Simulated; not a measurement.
AlAs: from supercell energies to defect levels (O interstitial)

Level of theory: DFT PBE, scalar-relativistic, plane waves, PAW. (420 eV cutoff, 2×2×2 k-mesh, shifted by half a step, Gaussian smearing of 0.01 eV, collinear spin in charge -1 alone)

Host crystal, relaxed:

```yaml
crystal:
  lattice:
    - [0.00000, 2.86396, 2.86396]
    - [2.86396, 0.00000, 2.86396]
    - [2.86396, 2.86396, 0.00000]
  atoms:
    - { symbol: Al, position: [0.00000, 0.00000, 0.00000] }
    - { symbol: As, position: [0.75000, 0.75000, 0.75000] }
```

The O interstitial was set at (0.250, 0.250, 0.250) of the host cell, in a supercell of 32 sites (752 Å³), relaxed at fixed cell in each charge q. In charges 0, -1 some atom moved by up to 0.5 Å, so the relaxed defect can differ in kind from the start: near the site, 4 Al at 2.48 Å, 6 As at 2.86 Å became 4 Al at 1.96 Å (charge 0); 4 Al at 1.97 Å (charge -1). The host's Kohn–Sham gap is 1.50 eV and its static dielectric constant 11.6 (mean). For each charge: the supercell's free energy over the neutral one with q electrons exchanged at the valence band top, F(q) − F(0) + qE_v; the image-charge term; and the term that aligns the potential far from the defect with the host's.

```csv
q,F(q) − F(0) + qE_v (eV),image charge (eV),alignment (eV)
0,0.000,0.000,0.000
-1,-0.114,0.198,-0.141
-2,-0.177,0.791,-0.456
```

**Question.** Add the terms and find the levels between neighbouring charges, ε(q/q′) = [A(q′) − A(q)]/(q − q′), with and without the two corrections.

**Answer.** A(q): 0.000 eV for 0, -0.057 eV for -1, 0.158 eV for -2.
| level | corrected (eV over E_v) | uncorrected (eV) |
| --- | --- | --- |
| (0/-1) | -0.06 | -0.11 |
| (-1/-2) | 0.22 | -0.06 |

As a check, a point charge in a simple cubic cell of this volume has q²αe²/(2εL) = 0.194 q² eV (e² = 14.40 eV Å, α = 2.837, L = 9.09 Å); the shape of the real cell can change it somewhat. The term grows as q², so it pushes donor levels down and acceptor levels up. The program doubts the alignment for q = -2, so levels beside it are uncertain by about that term.

**Question.** Which of these charges is lowest with the Fermi level at the valence band top, at mid-gap and at the conduction band bottom?

**Answer.** The line A(q) + qE_F that lies lowest gives the charge: -1 at E_F = 0.00 eV, -2 at E_F = 0.75 eV, -2 at E_F = 1.50 eV. (0/-1) falls outside this Kohn–Sham gap, so the change of charge isn't reached within it; the real gap is usually wider and may hold a localised level, while a level that comes from a carrier in the host's bands only marks the band edge and moves with it. In charge 0, -1 the cell has partly filled levels, from a carrier spread over the host's bands, a defect level that the small cell broadens into a band, or a degenerate defect level that the symmetric start can't split, so the levels beside it are doubtful. In charge 0 the extra carrier may sit in the host's bands, sampled away from their edge; a term of -0.06 eV would put the level beside it at that edge (it also undoes corrections that don't apply to a spread carrier) and isn't included above. Charges beyond those computed could lie lower near the band edges.

**Question.** The neutral defect forms at -0.46 eV with atoms taken from and returned to the elements. What are the formation energies at those three Fermi levels, and what share of sites would hold the defect at 1200 K with E_F at mid-gap, if the host still stood at that temperature?

**Answer.** E_f = E_f(0) + A(q) + qE_F = -0.51, -1.80, -3.30 eV. With E_f this low the dilute formula fails: the defect would form in large numbers and pin the Fermi level, or these chemical potentials lie outside the host's range of stability. This is the O-rich limit; a poorer supply of O, or a competing compound of it, raises E_f. The small cell and the narrow Kohn–Sham gap leave errors of tenths of an eV or more.

Run times: 7 of the runs behind this took 1.9 to 59 s of wall time each (median 30 s), on 1 to 4 threads of Arm Neoverse V1 or Intel Xeon Platinum 8488C (Sapphire Rapids), where recorded. Of these: PBE single point (32 atoms), 13 s on 4 threads; PBE relaxation (3 runs, 33 atoms), 30 to 59 s each on 4 threads. Launch command of the longest: `dft run input.yaml --threads 4 --pin off --max-ram 6144MiB --backend cpu --events-out ev --progress --plain --runs-dir out`. The times give a sense of scale, and aren't a controlled comparison. Some machines were shared with other jobs. The program was a development build.
